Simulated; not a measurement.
Below is the output of a Python script on the DFT code, driven from Python that makes an SCF with some post-processing of SrAlSi, space group P-6m2. Write a script that gives it. Use: PBEsol, PAW, the default cutoff (420 eV here), 6×6×5 k-points, cold smearing of 0.1 eV.

```xyz
3
Lattice="4.2498 0.0000 0.0000 -2.1249 3.6804 0.0000 0.0000 0.0000 4.7795" Properties=species:S:1:pos:R:3 pbc="T T T"
Sr    0.0000    0.0000    0.0000
Al    2.1249    1.2268    2.3897
Si    0.0000    2.4536    2.3897
```

```console
$ python analyse.py
converged          True
n_iterations       8
n_electrons        17.0
n_kpoints          21
n_pw               1473
n_symmetry_ops     12
free_energy_ev     -4639.482385193794
fermi_energy_ev    7.07369554670607
largest ELF 0.892 at grid fractions [0.5 0.5 0.5]
share of the cell with ELF over 0.2: 0.692
share of the cell with ELF over 0.5: 0.420
share of the cell with ELF over 0.7: 0.203
share of the cell with ELF over 0.8: 0.082
share of the cell with ELF over 0.9: 0.000
(
    az.Lattice.of(((4.24978, 0.0, 0.0), (-2.12489, 3.68042, 0.0), (0.0, 0.0, 4.7795)))
    .atom("Sr", (0.0, 0.0, 0.0))
    .atom("Al", (0.6666666666666666, 0.3333333333333333, 0.5))
    .atom("Si", (0.3333333333333333, 0.6666666666666666, 0.5))
    .calculation()
    .kpoints(6, 6, 5)
    .functional("pbesol")
    .pseudopotentials(kind="paw")
    .occupations(method="cold", width=0.1)
    .density()
    .output_files(volumetric_format="npy")
    .electron_localization_function()
    .electric_field_gradient()
)

F without smearing: -4639.47722 eV
F without dispersion: -4639.48239 eV
{'site': 1, 'element': 'Sr', 'v_zz_1e21_v_m2': 1.2556, 'eta': 0.0, 'by_run_symmetry': 'allowed', 'electrostatic_potential_v': -5507.5327}
{'site': 2, 'element': 'Al', 'v_zz_1e21_v_m2': 1.2623, 'eta': 0.0, 'by_run_symmetry': 'allowed', 'electrostatic_potential_v': -1228.6819}
{'site': 3, 'element': 'Si', 'v_zz_1e21_v_m2': 0.6377, 'eta': 0.0, 'by_run_symmetry': 'allowed', 'electrostatic_potential_v': -1359.3753}
```

The script that was run (others could print the same):

`analyse.py`
```python
from pathlib import Path
import warnings

import dft as az
import numpy as np

warnings.simplefilter("ignore", az.DeckWarning)

lattice = az.Lattice.of(
    (4.24978, 0.0, 0.0),
    (-2.12489, 3.68042, 0.0),
    (0.0, 0.0, 4.7795),
)
sites = [
    ("Sr", (0.0, 0.0, 0.0)),
    ("Al", (2 / 3, 1 / 3, 0.5)),
    ("Si", (1 / 3, 2 / 3, 0.5)),
]
structure = az.Crystal(lattice=lattice)
for symbol, position in sites:
    structure = structure.atom(symbol, position)

job = structure.calculation()
job = job.functional(az.Functional.PBESOL)
job = job.pseudopotentials("paw")
job = job.kpoints(6, 6, 5)
job = job.occupations("cold", width=0.1)
job = job.density()
job = job.electron_localization_function().output_files(volumetric_format="npy")
job = job.electric_field_gradient()
done = job.run()
report = done.report

for key in ("converged", "n_iterations", "n_electrons", "n_kpoints", "n_pw", "n_symmetry_ops", "free_energy_ev", "fermi_energy_ev"):
    print(f"{key:18s} {report[key]}")

folder = Path(done.write_results("elf"))
elf = np.load(folder / "elf.npy")
peak = np.unravel_index(elf.argmax(), elf.shape)
print(f"largest ELF {elf.max():.3f} at grid fractions", np.round(np.array(peak) / elf.shape, 3))
for level in (0.2, 0.5, 0.7, 0.8, 0.9):
    print(f"share of the cell with ELF over {level}: {np.mean(elf > level):.3f}")

print(job.to_python())

for term in (az.EnergyTerm.SMEARING, az.EnergyTerm.DISPERSION):
    print(f"F without {term.name.lower()}: {az.free_energy_without(report, term):.5f} eV")

for row in report["efg"]:
    print({k: round(v, 4) if isinstance(v, float) else v for k, v in row.items() if not isinstance(v, (list, dict))})
```

What to keep in mind:
- Absolute energies stand on the zero of these potentials, so only differences at equal settings mean something. A total without «per atom» is that of the cell as typed.
- For a metal this k-point mesh is coarse: on a finer one energies can move by several to tens of meV an atom and pressures by half a GPa or more, differences at one mesh by less.
- Only differences from the Fermi energy are physical; the zero of the scale is a convention.
- Densities and potentials on the grid are those of the valence electrons, and inside the cores they hang on the potentials used.
- This cell is a computed structure, which may not be the phase found in nature.
- The script silences the warnings on its input, which a real study should read.
- Wall time of the script: 4.4 s on 1 thread of Arm Neoverse V1, on a shared host, peak memory 0.42 GiB.

(Lines on the test bed's own set-up are left out of the output.)
